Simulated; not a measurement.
# NbRh (P4/mmm): equation of state

Aim: energy against volume of NbRh in PBEsol, for its equilibrium volume and stiffness.

Everything below comes from runs of the program. Logs are shortened: lines on timing, memory, paths and dates and some standing lists are left out, and cuts for length are marked.

## (1) The crystal as given

The structure is tetragonal, space group P4/mmm (No. 123). Conventional cell: a = 2.842 Å, b = 2.842 Å, c = 3.809 Å, α = 90.00°, β = 90.00°, γ = 90.00°. Rh (site symmetry 4/mmm) has 8 Nb at 2.77 Å and 4 Rh at 2.84 Å as nearest neighbours. Nb (site symmetry 4/mmm) is surrounded by 8 Rh at 2.77 Å and 4 Nb at 2.84 Å.

## (2) Single point, PBEsol, 14.46 Å³/atom (volume scaled by 0.94)

Contents of input.yaml:

```yaml
crystal:
  lattice:
    - [2.783983721, 0.0, 0.0]
    - [0.0, 2.783983721, 0.0]
    - [0.0, 0.0, 3.7312434881]
  atoms:
    - { symbol: Rh, position: [0.5, 0.5, 0.5] }
    - { symbol: Nb, position: [0.0, 0.0, 0.0] }
hamiltonian:
  xc: pbesol
  pseudopotentials: { kind: paw }
kpoints:
  mp_grid: { grid: [9, 9, 7] }
scf:
  occupations: { method: fermi_dirac, width: 0.05 }
output:
  forces: true
  stress: true
  eigenvalues: true
  write_density: true
  write_potential: true
  elf: true
  volumetric_format: npy
```

Potentials or basis: built-in PAW.

Command:

```sh
> dft run input.yaml --threads 2 --pin off --max-ram 5632MiB --backend cpu --events-out ev --progress --plain --runs-dir out
```

Output:

```text
Warning: RAYON_NUM_THREADS=2 ignored (pool sized by the plan → 2); use --threads N
Engine: dft, x86_64-unknown-linux-gnu
Pseudopotentials: kind: paw
Pseudopotential: Rh, paw, valence charge 17, recommended cutoff 420 eV (normal), Rh.paw
Pseudopotential: Nb, paw, valence charge 13, recommended cutoff 420 eV (normal), Nb.paw
Functional definition: PBEsol
  exchange = pbesol_x
  correlation = pbesol_c
Crystal: 2 atoms, lattice volume = 28.919 Å³
Basis set: ecut = 420 eV, 553 PW (Γ), exchange–correlation on 40×40×50 points (8 copies of the dense FFT grid, shifted against one another)
Bands: 19, of which v1, the nominal top of the filled ones, is band 15 counted from 1 (14 counted from 0)
Symmetry: 16 space group operations
Space group: P4/mmm (ITA 123), of the structure as read, at distance tolerance 3.1e-5 Å
k-points: 60 of 567
Non-local potential: Rh, projectors of the file, l = 0: 3, l = 1: 2, l = 2: 2, l = 3: 1
Non-local potential: Nb, projectors of the file, l = 0: 3, l = 1: 2, l = 2: 2, l = 3: 1
PAW form: soft (Blöchl's): semilocal exchange-correlation on the pseudo side does not see the compensation charge
PAW frozen core: Rh, regenerated for the run's functional, and the local potential with it (the file was generated under x = pbe(κ = 0.804, μ = 0.2195149727645171), c = pbe(β = 0.06672455060314922))
PAW frozen core: Nb, regenerated for the run's functional, and the local potential with it (the file was generated under x = pbe(κ = 0.804, μ = 0.2195149727645171), c = pbe(β = 0.06672455060314922))
PAW one-centre angular grid: Rh, 590 points (default); XC on 64 Gauss nodes
PAW one-centre angular grid: Nb, 590 points (default); XC on 64 Gauss nodes
Initial density: superposition of atomic densities (neutral atoms: chi_scale 0, normalization atom), corrected by the library's trained network
Initial wavefunctions: pseudopotential atomic-orbital guess
Functional: x = pbesol(κ = 0.804, μ = 0.12345679012345678), c = pbesol(β = 0.046)
SCF iter   1: F=—  HF=-10834.977985 eV  |F-HF|=—  |Δ(HF+E_count)|=         —  Δρ=5.14e-3  dr2=5.75e-3  ethr=1.77e-3  ⟨swp⟩=4.6  Hψ=4678  notcnv=0
preconditioner: auto → none  [metal: Δε(μ)=0.044 eV  Ē_g=5.723 eV  σ=0.050 eV  W_gap=0.22  n_scr=6 (ndim 8)  ℏωp=25.8 eV  f_vac=0.000  D(μ)=1.36/eV (n_scr^D=14)  sad-step TF]
SCF iter   2: F=—  HF=-10834.978273 eV  |F-HF|=—  |Δ(HF+E_count)|=   2.87e-4  Δρ=3.02e-3  dr2=3.12e-3  ethr=1.92e-5  ⟨swp⟩=2.0  Hψ=1979  notcnv=0
SCF iter   3: F=—  HF=-10834.977665 eV  |F-HF|=—  |Δ(HF+E_count)|=   6.08e-4  Δρ=5.31e-4  dr2=6.79e-5  ethr=1.04e-5  ⟨swp⟩=2.1  Hψ=1554  notcnv=0
SCF iter   4: F=—  HF=-10834.977695 eV  |F-HF|=—  |Δ(HF+E_count)|=   2.97e-5  Δρ=1.36e-4  dr2=6.13e-6  ethr=2.26e-7  ⟨swp⟩=2.5  Hψ=1599  notcnv=0
SCF iter   5: F=—  HF=-10834.977693 eV  |F-HF|=—  |Δ(HF+E_count)|=   1.12e-6  Δρ=2.99e-5  dr2=1.24e-7  ethr=2.04e-8  ⟨swp⟩=2.2  Hψ=1621  notcnv=0
SCF iter   6: F=-10834.977693 eV  HF=-10834.977693 eV  |F-HF|=3.53e-10  |Δ(HF+E_count)|=   2.96e-9  Δρ=3.98e-6  dr2=1.35e-9  ethr=3.33e-10  ⟨swp⟩=7.7  Hψ=6513  notcnv=0
SCF 1 converged in 6 iterations: F = -10834.977693 eV  dr2 = 1.35e-9
SCF converged after 6 iterations
Free energy (F): -10834.977693 eV
Harris-Foulkes:  -10834.977693 eV  (|F-HF|=3.53e-10)
Internal energy: -10834.966384 eV  (E = F + TS)
E sigma→0 (E₀):  -10834.972039 eV
Entropy (-TS):   -0.011310 eV (-5.655 meV/atom)
Fermi energy:    22.080660 eV
--- Per-component energies (eV) ---
  E_band       = -108.400534
  E_kinetic    = 975.475794
  E_local      = -2259.091551  (includes V_loc(G=0)·N_el)
  E_nonlocal   = 477.450818
  E_hartree    = 786.714493
  E_xc         = -398.168654
  E_vxc        = -494.548165  (∫ρ·V_xc dr)
  E_paw        = -6541.884510  (= ΣΔE_a)
  E_vpaw       = -381.117703  (= ΣTr[D̂ρ^β])
  E_aug_tail   = 0.000839  (compensation charges beyond the density's cutoff)
  E_ewald      = -3875.928520
  E_core_change = 0.464909  (= ΣΔE_core)
  E_smearing   = -0.011310  (= −TS)
  E_closure    = -0.000000  (closes the sum)
  Σ components = -10834.977693   (vs F -10834.977693, Δ=0.00e0)
--- Forces (eV/Å), atoms counted from 1 ---
  atom   1  Rh     0.00000000    -0.00000000    -0.00000000
  atom   2  Nb    -0.00000000     0.00000000     0.00000000
  max |Σ_I F_I| component: 1.12e-28 eV/Å
--- Stress (GPa, compression-positive) ---
       14.053041      -0.000000       0.000000
       -0.000000      14.053041      -0.000000
        0.000000      -0.000000      19.571380
  P = ⅓ Tr σ = 15.8925 GPa (158.925 kbar)
--- Band table (eV; the first three rows and the last of 60) ---
  k-point 0: bands = ["-56.4367", "-32.5472", "-24.4429", "-24.2092", "-24.2092", "-8.6698", "-8.0487", "-8.0487", "14.7116", "16.0858", "16.5875", "19.6171", "19.6171", "21.0513", "21.3508", "23.4079", "26.6423", "26.6423", "26.8736"]
  k-point 1: bands = ["-56.4366", "-32.5489", "-24.4389", "-24.2088", "-24.2088", "-8.6963", "-8.0508", "-8.0508", "15.0335", "16.2873", "16.7157", "19.7384", "19.7384", "20.7808", "21.3843", "23.0570", "26.1075", "26.1075", "26.1480"]
  k-point 2: bands = ["-56.4364", "-32.5525", "-24.4299", "-24.2080", "-24.2080", "-8.7554", "-8.0556", "-8.0556", "15.8981", "16.8178", "17.0677", "20.0574", "20.0574", "20.1293", "21.4625", "22.0528", "24.6873", "25.0516", "25.0516"]
  k-point 59: bands = ["-56.3880", "-32.2627", "-24.4555", "-24.4546", "-24.3864", "-9.0697", "-9.0692", "-8.5099", "17.6183", "18.0255", "18.4511", "18.5783", "20.0979", "20.2023", "20.9883", "22.7656", "25.0860", "28.0318", "31.0979"]
```

Run time: 0.71 s. Hardware: 2 threads of Intel Xeon 6975P-C (Granite Rapids), shared host; peak memory 0.37 GiB.

Results:

```
Free energy            : -10834.9777 eV
Pressure               : 15.9 GPa
Band gap on the k mesh : none (metal or under the smearing width)
```

Caveat: the PAW data sets come from PBE, with cores solved anew for the run's functional, which leaves a small shift of forces and pressure.

## (3) Single point, PBEsol, 14.77 Å³/atom (volume scaled by 0.96)

Contents of input.yaml:

```yaml
crystal:
  lattice:
    - [2.8035898861, 0.0, 0.0]
    - [0.0, 2.8035898861, 0.0]
    - [0.0, 0.0, 3.7575207164]
  atoms:
    - { symbol: Rh, position: [0.5, 0.5, 0.5] }
    - { symbol: Nb, position: [0.0, 0.0, 0.0] }
hamiltonian:
  xc: pbesol
  pseudopotentials: { kind: paw }
kpoints:
  mp_grid: { grid: [9, 9, 7] }
scf:
  occupations: { method: fermi_dirac, width: 0.05 }
output:
  forces: true
  stress: true
  eigenvalues: true
```

Potentials or basis: built-in PAW.

Command:

```sh
> dft run input.yaml --threads 2 --pin off --max-ram 5632MiB --backend cpu --events-out ev --progress --plain --runs-dir out
```

Wall time 0.57 s (2 threads of Intel Xeon 6975P-C (Granite Rapids), shared host); peak memory 0.37 GiB.

It converged, with:

* Free energy: -10835.0265 eV
* Pressure: 9.6 GPa
* Band gap on the k mesh: none (metal or under the smearing width)

Caveat: the PAW data sets come from PBE, with cores solved anew for the run's functional, which leaves a small shift of forces and pressure.

## (4) Single point, PBEsol, 15.07 Å³/atom (volume scaled by 0.98)

Edit input.yaml of step 3 so:

```diff
@@ -2,5 +2,5 @@
   lattice:
-    - [2.8035898861, 0.0, 0.0]
-    - [0.0, 2.8035898861, 0.0]
-    - [0.0, 0.0, 3.7575207164]
+    - [2.8229255998, 0.0, 0.0]
+    - [0.0, 2.8229255998, 0.0]
+    - [0.0, 0.0, 3.7834354713]
   atoms:
@@ -19 +19,5 @@
   eigenvalues: true
+  write_density: true
+  write_potential: true
+  elf: true
+  volumetric_format: npy
```

Command:

```sh
> dft run input.yaml --threads 2 --pin off --max-ram 5632MiB --backend cpu --events-out ev --progress --plain --runs-dir out
```

It took 0.74 s on 2 threads of Intel Xeon 6975P-C (Granite Rapids), shared host; peak memory 0.38 GiB.

It converged, with:

* Free energy: -10835.0524 eV
* Pressure: 4.0 GPa
* Band gap on the k mesh: none (metal or under the smearing width)

Caveat: the PAW data sets come from PBE, with cores solved anew for the run's functional, which leaves a small shift of forces and pressure.

## (5) Single point, PBEsol, 15.38 Å³/atom

Contents of input.yaml:

```yaml
crystal:
  lattice:
    - [2.842, 0.0, 0.0]
    - [0.0, 2.842, 0.0]
    - [0.0, 0.0, 3.809]
  atoms:
    - { symbol: Rh, position: [0.5, 0.5, 0.5] }
    - { symbol: Nb, position: [0.0, 0.0, 0.0] }
hamiltonian:
  xc: pbesol
  pseudopotentials: { kind: paw }
kpoints:
  mp_grid: { grid: [9, 9, 7] }
scf:
  occupations: { method: fermi_dirac, width: 0.05 }
output:
  forces: true
  stress: true
  eigenvalues: true
```

Command:

```sh
> dft run input.yaml --threads 2 --pin off --max-ram 5632MiB --backend cpu --events-out ev --progress --plain --runs-dir out
```

Run time: 0.6 s. Hardware: 2 threads of Intel Xeon 6975P-C (Granite Rapids), shared host; peak memory 0.37 GiB.

The run converged. Its results:

| Item | Value |
| --- | --- |
| Free energy | -10835.0579 eV |
| Pressure | -1.0 GPa |
| Band gap on the k mesh | none (metal or under the smearing width) |

Caveat: the PAW data sets come from PBE, with cores solved anew for the run's functional, which leaves a small shift of forces and pressure.

## (6) Single point, PBEsol, 15.69 Å³/atom (volume scaled by 1.02)

Edit input.yaml of step 5 so:

```diff
@@ -2,5 +2,5 @@
   lattice:
-    - [2.842, 0.0, 0.0]
-    - [0.0, 2.842, 0.0]
-    - [0.0, 0.0, 3.809]
+    - [2.8608217406, 0.0, 0.0]
+    - [0.0, 2.8608217406, 0.0]
+    - [0.0, 0.0, 3.8342259007]
   atoms:
```

Potentials or basis: built-in PAW.

Command:

```sh
> dft run input.yaml --threads 2 --pin off --max-ram 5632MiB --backend cpu --events-out ev --progress --plain --runs-dir out
```

Run time: 0.59 s. Hardware: 2 threads of Intel Xeon 6975P-C (Granite Rapids), shared host; peak memory 0.37 GiB.

Results (log left out):

* Free energy: -10835.0451 eV
* Pressure: -5.6 GPa
* Band gap on the k mesh: none (metal or under the smearing width)

Caveat: the PAW data sets come from PBE, with cores solved anew for the run's functional, which leaves a small shift of forces and pressure.

## (7) Single point, PBEsol, 16.00 Å³/atom (volume scaled by 1.04)

Edit input.yaml of step 6 so:

```diff
@@ -2,5 +2,5 @@
   lattice:
-    - [2.8608217406, 0.0, 0.0]
-    - [0.0, 2.8608217406, 0.0]
-    - [0.0, 0.0, 3.8342259007]
+    - [2.8793990257, 0.0, 0.0]
+    - [0.0, 2.8793990257, 0.0]
+    - [0.0, 0.0, 3.8591241692]
   atoms:
@@ -19 +19,5 @@
   eigenvalues: true
+  write_density: true
+  write_potential: true
+  elf: true
+  volumetric_format: npy
```

Command:

```sh
> dft run input.yaml --threads 2 --pin off --max-ram 5632MiB --backend cpu --events-out ev --progress --plain --runs-dir out
```

It took 0.79 s on 2 threads of Intel Xeon 6975P-C (Granite Rapids), shared host; peak memory 0.38 GiB.

It converged, with:

| Item | Value |
| --- | --- |
| Free energy | -10835.0158 eV |
| Pressure | -9.6 GPa |
| Band gap on the k mesh | none (metal or under the smearing width) |

Caveat: the PAW data sets come from PBE, with cores solved anew for the run's functional, which leaves a small shift of forces and pressure.

## (8) Single point, PBEsol, 16.31 Å³/atom (volume scaled by 1.06)

Contents of input.yaml:

```yaml
crystal:
  lattice:
    - [2.8977396413, 0.0, 0.0]
    - [0.0, 2.8977396413, 0.0]
    - [0.0, 0.0, 3.8837052406]
  atoms:
    - { symbol: Rh, position: [0.5, 0.5, 0.5] }
    - { symbol: Nb, position: [0.0, 0.0, 0.0] }
hamiltonian:
  xc: pbesol
  pseudopotentials: { kind: paw }
kpoints:
  mp_grid: { grid: [9, 9, 7] }
scf:
  occupations: { method: fermi_dirac, width: 0.05 }
output:
  forces: true
  stress: true
  eigenvalues: true
```

Command:

```sh
> dft run input.yaml --threads 2 --pin off --max-ram 5632MiB --backend cpu --events-out ev --progress --plain --runs-dir out
```

Wall time 0.72 s (2 threads of Intel Xeon 6975P-C (Granite Rapids), shared host); peak memory 0.38 GiB.

It converged, with:

* Free energy: -10834.9717 eV
* Pressure: -13.2 GPa
* Band gap on the k mesh: none (metal or under the smearing width)

Caveat: the PAW data sets come from PBE, with cores solved anew for the run's functional, which leaves a small shift of forces and pressure.

## (9) Equation of state, PBEsol

Potentials or basis: built-in PAW.

No new run: the results of the series are fitted here.

What came out:

```yaml
Equilibrium_volume: 15.32 Å³/atom
Bulk_modulus_at_fixed_shape_and_positions: 243 GPa
Pressure_derivative_of_the_bulk_modulus: 4.4
```

Energy against volume, from the lowest point:
| volume (Å³/atom) | energy (meV/atom) |
| --- | --- |
| 14.460 | 40.12 |
| 14.767 | 15.73 |
| 15.075 | 2.75 |
| 15.383 | 0.00 |
| 15.690 | 6.43 |
| 15.998 | 21.08 |
| 16.306 | 43.10 |

Caveat: the cell was scaled at fixed shape and fractional positions, which overstates the stiffness of a crystal with free parameters, most of all of layers and chains.
